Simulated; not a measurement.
How MoS2 relaxes around defects on Mo sites

Host: MoS2 (space group P6_3/mmc), a cell from the COD. Each run holds one defect in a supercell and relaxes the ions at the host's lattice; DFT with the program (plane waves and PAW, scalar-relativistic, PBE). Charged cells have a uniform background.

| defect | cell charge | atoms in the cell | neighbours in the host (Å) | after relaxing (Å) | change (%) | gap on the mesh (eV) | absolute moment (μB) |
| --- | --- | --- | --- | --- | --- | --- | --- |
| vacancy | -3 | 53 | 6 S at 2.41 | 2.42 | +0.5 | none | 0.0 |
| Ga for Mo | -1 | 54 | 6 S at 2.41 | 2.45 | +1.7 | none | run without spin |
| Ge for Mo | 0 | 54 | 6 S at 2.41 | 2.43 | +1.0 | none | run without spin |
| As for Mo | +1 | 24 | 6 S at 2.41 | ? | ? | ? | run without spin |
| In for Mo | 0 | 36 | 6 S at 2.41 | 2.56 | +6.2 | none | 1.2 |

**Question.** Estimate the withheld values for As for Mo (+1).

**Answer.** after relaxing (Å): 2.44; change (%): +1.5; gap on the mesh (eV): none. The neighbours move outwards for Ga for Mo (-1), Ge for Mo, As for Mo (+1) and In for Mo. The widest shell is that of In for Mo (+6.2 %), the tightest that of vacancy (-3) (+0.5 %).

The perfect cells hold 24 to 54 atoms, so the defects feel their images, and rows with different cells compare less closely. No gap above 0.1 eV remains in the cells of vacancy (-3), Ga for Mo (-1), Ge for Mo, As for Mo (+1) and In for Mo, so the state there may be spread over the cell or only partly filled; an odd count of electrons, band edges that PBE places too near or the small cell can cause that, and a real carrier may localise. The calculated pressure of the neutral cells reaches 5 GPa. The atoms started on their sites, so minima off the site may be missed. Runs in which the defect rebuilt its surroundings (a neighbour moved by more than 0.75 Å, or the shell split) are left out, so the table shows the tamer cases.

Cost: 5 timed runs behind this (inputs of 24 to 54 atoms) took 73 s to 22 min of wall time each (median 6 min), on 1 to 4 threads of various Arm Neoverse and Intel Xeon processors. Launch command of the longest: `dft run input.yaml --threads 4 --pin off --max-ram 10240MiB --backend cpu --events-out ev --progress --plain --runs-dir out`. The machines were shared, and the program was a development build.
